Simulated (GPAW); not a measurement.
LiSi:

```xyz
4
Lattice="0.0000 3.1106 3.1106 3.1106 0.0000 3.1106 3.1106 3.1106 0.0000" Properties=species:S:1:pos:R:3 pbc="T T T"
Si    3.1106    3.1106    3.1106
Si    4.6659    4.6659    4.6659
Li    1.5553    1.5553    1.5553
Li    0.0000    0.0000    0.0000
```

The cell comes from a database or a generator and needn't be the stable form of this composition.

```yaml
Program: GPAW 26.7.0
Task: single point
Functional: PBE
Potentials_or_basis: GPAW PAW data sets (gpaw-data 1.2.1)
Cutoff: 800 eV
Basis: pw
k_mesh: 7 × 7 × 7
Occupations: fermi-dirac, width 0.05 eV
Spin: no spin polarisation
```

On this cell: pressure 0.3 GPa; largest force zero by symmetry; band gap on the k mesh none (metal or under the smearing width).

The same run follows on a disturbed copy (atoms moved at random, drawn with an rms of 0.05 Å):

```
Si Li
1.0
     0.00000    3.11061    3.11061
     3.11061    0.00000    3.11061
     3.11061    3.11061    0.00000
Si Li
2 2
Direct
  0.52486 0.49130 0.47061
  0.75996 0.75091 0.74033
  0.26223 0.25140 0.23723
  0.00032 0.99107 0.00249
```

Task: What changes?

Result: The energy (extrapolated to zero smearing) moves by +0.4 meV/atom; pressure 0.3 GPa; largest force 0.188 eV/Å; band gap on the k mesh none (metal or under the smearing width).

Forces on the atoms (eV/Å):
```
Si  -0.022 -0.043  0.049
Si   0.131  0.057 -0.123
Li  -0.104 -0.011 -0.050
Li  -0.004 -0.002  0.123
```

Stress tensor (GPa, compression positive):
```
 0.53  0.15 -0.05
 0.15  0.16  0.07
-0.05  0.07  0.09
```

Of two timed runs behind this (PBE single point; inputs of 4 atoms), the shorter took 12 s of wall time and the longer 90 s, on one thread of AMD EPYC 7B13 (Zen 3). The hosts were shared with other jobs, which can slow a run.
